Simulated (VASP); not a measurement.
Set up this calculation in VASP 6.6.1, as the native input.

```
Task                   : single point
Functional             : PBE
Potentials or basis    : VASP PAW PBE potentials, release 64 (Rb_sv_GW, H_GW)
Cutoff                 : 500 eV
k mesh                 : 4 × 4 × 4
Occupations            : gaussian, width 0.02 eV
Spin                   : no spin polarisation
Further INCAR settings : ALGO = Normal; EDIFF = 1e-06
```

The structure of RbH lies in POSCAR:

```
RbH
1.0
    0.0000000000      3.0185000000      3.0185000000
    3.0185000000      0.0000000000      3.0185000000
    3.0185000000      3.0185000000      0.0000000000
Rb H
1 1
Direct
    0.0000000000      0.0000000000      0.0000000000
    0.5000000000      0.5000000000      0.5000000000
```

One way to write it, as run:

INCAR

```
SYSTEM = RbH
ALGO = Normal ; EDIFF = 1E-6
ENCUT = 500 ; GGA = PE
ISIF = 2 ; ISMEAR = 0
LASPH = .True. ; LCHARG = .False.
LREAL = .False. ; LWAVE = .False.
NELM = 80 ; PREC = Accurate
SIGMA = 0.02
```

KPOINTS

```
k-points
0
Gamma
  4 4 4
  0 0 0
```

Potentials or basis: VASP PAW PBE potentials, release 64 (Rb_sv_GW, H_GW).

The run is started by

```bash
$ cat potpaw_PBE.64/Rb_sv_GW/POTCAR potpaw_PBE.64/H_GW/POTCAR > POTCAR
$ mpirun -np 1 vasp_std > vasp.out
```

Results of the run:

```
Pressure               : -0.1 GPa
Band gap on the k mesh : 2.91 eV, direct
```

Caveat: the k mesh is coarse (spacing up to 0.45 Å⁻¹), so the values aren't converged.

It took 17 s on 1 thread of AMD EPYC 7R43 64-Core Processor (Zen 3), with other jobs on the host, peak memory 0.15 GiB.
